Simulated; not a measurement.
What does the program print for the nuclei with this input?

The cell is a COD entry, atoms as given.

```yaml
crystal:
  lattice:
    - [3.605, 0.0, 0.0]
    - [-1.8025, 3.1220215806, 0.0]
    - [0.0, 0.0, 5.46]
  atoms:
    - { symbol: Sn, position: [0.0, 0.0, 0.0] }
    - { symbol: S, position: [0.6666666667, 0.3333333333, 0.729] }
    - { symbol: S, position: [0.3333333333, 0.6666666667, 0.271] }
kpoints:
  mp_grid: { grid: [14, 14, 8] }
scf:
  occupations: { method: fermi_dirac, width: 0.02 }
hamiltonian:
  xc: pbe
  pseudopotentials: { kind: paw }
output:
  forces: true
  stress: true
  populations: true
  efg:
    quadrupole_moments_barn: { Sn: -0.132, S: -0.0694 }
    contact_densities: true
```

The quadrupole moment typed for Sn is that of the 23.9 keV Mössbauer state of ¹¹⁹Sn; the ground state has I = 1/2 and no quadrupole moment.

```sh
dft run input.yaml --threads 1 --pin off --max-ram 3072MiB --backend cpu --events-out ev --progress --plain --runs-dir out
```

Of the output, the block on the nuclei alone is shown; the set-up, the SCF iterations, energies, forces and stress are cut. One atom of each set with nearly equal values is shown.

```
--- PAW observables at the nuclei: V_zz in 10²¹ V/m², potentials from the cell's mean, atoms counted from 1 ---
  atom   1  Sn V_zz =    +0.790074   η = 0.0000   by run symmetry: allowed   C_q = -2.5217 MHz
            electrostatic potential = -8171.307423 V   contact ρ = 1236309.079965 e/Å³
  atom   2  S  V_zz =    -3.454259   η = 0.0000   by run symmetry: allowed   C_q = +5.7965 MHz
            electrostatic potential = -1635.785369 V   contact ρ = 19772.142364 e/Å³
```

Hardware: 1 thread of Intel Xeon 6975P-C (Granite Rapids) (x86_64; 16 cores open to the job, memory cap 3.0 GiB, no GPU), a shared host with a load of 0.6 a core. Wall time 6.8 s, CPU time 6.8 s, peak memory 0.55 GiB.

At this cell the PBE pressure is 8 GPa, so with PBE the cell would grow if it were relaxed. Without spin–orbit coupling (the program notes it for Sn) the gradients can shift by some per cent, and by up to a factor of two, as the program warns.
